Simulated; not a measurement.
## LDA, PBE, PBEsol and r²SCAN on CuPt

```
CELL_PARAMETERS angstrom
1.36230 0.78652 4.24445
-1.36230 0.78652 4.24445
0.00000 -1.57305 4.24445
ATOMIC_POSITIONS crystal
Cu 0.00000 0.00000 0.00000
Pt 0.50000 0.50000 0.50000
```

Atom numbers follow the list: Cu1, Pt2.

Structure from Materials Project entry mp-644311 (possibly hypothetical), not relaxed further.

Spin polarisation is left out, and whether a magnetic state lies lower isn't shown here.

No spin–orbit coupling, which matters for the heavy atoms here.

One fixed cell is solved with several functionals by PAW (frozen-core files), scalar-relativistically. A positive pressure means that the functional wants a larger cell.

The PAW files were made with PBE; their cores are remade for each functional.

Numerical set-up: a Γ-centred 17×17×17 k mesh, Fermi–Dirac smearing of 0.08 eV, cutoff 500 eV, no spin polarisation; the PAW files were made with PBE, and the program remakes their frozen cores for this functional.

Cutoffs: r²SCAN 500 eV, LDA 420 eV, PBEsol 420 eV, PBE 420 eV.

```json
{"setting": "r²SCAN", "P (GPa)": "?", "lowest level at Γ above −25 eV, from the valence-band top or, without a gap, the Fermi level (eV)": "-9.96"}
{"setting": "LDA", "P (GPa)": "-9.74", "lowest level at Γ above −25 eV, from the valence-band top or, without a gap, the Fermi level (eV)": "-9.73"}
{"setting": "PBEsol", "P (GPa)": "-4.05", "lowest level at Γ above −25 eV, from the valence-band top or, without a gap, the Fermi level (eV)": "-9.74"}
{"setting": "PBE", "P (GPa)": "?", "lowest level at Γ above −25 eV, from the valence-band top or, without a gap, the Fermi level (eV)": "-9.69"}
```

**Question.** What belongs in the row "r²SCAN", column "P (GPa)"?

**Answer.** -0.57.

**Question.** What belongs in the row "PBE", column "P (GPa)"?

**Answer.** 5.43.

Run times: 4 timed runs behind this (inputs of 2 atoms) needed 10 to 47 s of wall time each, on one thread of Intel Xeon 6975P-C (Granite Rapids) or Intel Xeon Platinum 8488C (Sapphire Rapids). Launch command: `dft run input.yaml --threads 1 --pin off --max-ram 2048MiB --backend cpu --events-out ev --progress --plain --runs-dir out`. The hosts were shared with other jobs. The program was a development build.
